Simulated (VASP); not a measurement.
Write the native input for VASP 6.6.1 that does the following.

| Property | Result |
| --- | --- |
| Task | single point |
| Functional | PBE |
| Potentials or basis | VASP PAW PBE potentials, release 64 (Cr_pv, Te) |
| Cutoff | 520 eV |
| k mesh | 6 × 6 × 3 |
| Occupations | gaussian, width 0.05 eV |
| Spin | collinear spin, twin_end start |
| Starting moments | [-0.49, -4.13, 0.22, 0.22] μB |
| Hubbard terms | Cr d U = 4.0 eV, J = 0.9 eV |
| Dipole correction | no |
| LDAUTYPE | 1 |
| Hund's J | 0.9 |
| Further INCAR settings | ALGO = Normal; EDIFF = 1e-06; NBANDS = 30 |

The structure of CrTe lies in POSCAR:

```
CrTe
1.0
    3.9810005400      0.0000000000      0.0000000000
   -1.9905002700      3.4476476000      0.0000000000
    0.0000000000      0.0000000000      6.2109989000
Cr Te
2 2
Direct
    0.0000000000      0.0000000000      0.0000000000
    0.0000000000      0.0000000000      0.5000000000
    0.3333333333      0.6666666667      0.2500000000
    0.6666666667      0.3333333333      0.7500000000
```

The input as run:

INCAR

```
SYSTEM = CrTe
ALGO = Normal ; EDIFF = 1E-6
ENCUT = 520 ; GGA = PE
ISIF = 2 ; ISMEAR = 0
ISPIN = 2 ; LASPH = .TRUE.
LCHARG = .TRUE. ; LDAU = .TRUE.
LDAUJ = 0.9 0 ; LDAUL = 2 -1
LDAUPRINT = 1 ; LDAUTYPE = 1
LDAUU = 4 0 ; LELF = .TRUE.
LMAXMIX = 4 ; LORBIT = 11
LREAL = .FALSE. ; LVHAR = .TRUE.
LWAVE = .FALSE. ; MAGMOM = -0.49 -4.13 0.22 0.22
NBANDS = 30 ; NELM = 150
PREC = Accurate ; SIGMA = 0.05
```

KPOINTS

```
k-points
0
G
  6 6 3
  0 0 0
```

Potentials or basis: VASP PAW PBE potentials, release 64 (Cr_pv, Te).

Launch:

```sh
$ cat potpaw_PBE.64/Cr_pv/POTCAR potpaw_PBE.64/Te/POTCAR > POTCAR
$ mpirun -np 1 vasp_std > vasp.out
```

Results of the run:

- Pressure: 11.5 GPa
- Band gap on the k mesh: none (metal or under the smearing width)
- Net moment: -7.99 μB per cell
- Site moments: Cr -3.88; Te +0.17 μB
- Valence electrons inside the program's atomic spheres: Cr 10.66; Te 3.51

Caveat: the U is typed as a test and isn't derived for this compound.

Run time: 68 s on 1 thread of Intel(R) Xeon(R) 6975P-C (Granite Rapids), with other jobs on the host, peak memory 0.26 GiB.
